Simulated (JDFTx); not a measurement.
Crystal: PbO (Litharge).

```
CELL_PARAMETERS angstrom
3.99000 0.00000 0.00000
0.00000 3.99000 0.00000
0.00000 0.00000 5.01000
ATOMIC_POSITIONS crystal
Pb 0.50000 0.00000 0.76000
Pb 0.00000 0.50000 0.24000
O 0.50000 0.50000 0.00000
O 0.00000 0.00000 0.00000
```

Base run:

```yaml
Program: JDFTx 1.7.0 (patched build)
Functional: LDA
Potentials_or_basis: PseudoDojo-SR-LDA-0.4.1-standard
Cutoff: 1143 eV
Density_cutoff: 9143 eV
k_mesh: 5 × 5 × 4
Occupations: fermi-dirac, width 0.05 eV
Spin: no spin polarisation
```

Its results: band gap on the k mesh 1.59 eV, indirect (least direct gap 2.31 eV); pressure -3.3 GPa; largest force 0.550 eV/Å.

Task: The run is repeated on the same cell with these changes: functional from LDA to PBEsol; potentials or basis from PseudoDojo-SR-LDA-0.4.1-standard to PseudoDojo-SR-PBEsol-0.4.1-standard. What comes out?

Result: Band gap on the k mesh 1.56 eV, indirect (least direct gap 2.34 eV); pressure -0.4 GPa; largest force 0.245 eV/Å.

Caveats: spin-orbit coupling is left out, which as a rule narrows the gap of such compounds by several tenths of an eV; an odd mesh through Γ misses points on the zone boundary, where band edges often lie.

Not every run made on this cell is shown here.

Wall time of the runs with 4 atoms in the input: LDA single point, 2.4 min on one thread of Arm Neoverse V2; PBEsol single point, 2.9 min on one thread of Arm Neoverse V1. Launch command: `jdftx -c 1 -i PbO.in -o PbO.out`. The times give a sense of scale, and aren't a controlled comparison. The hosts were shared, so the times are rough.
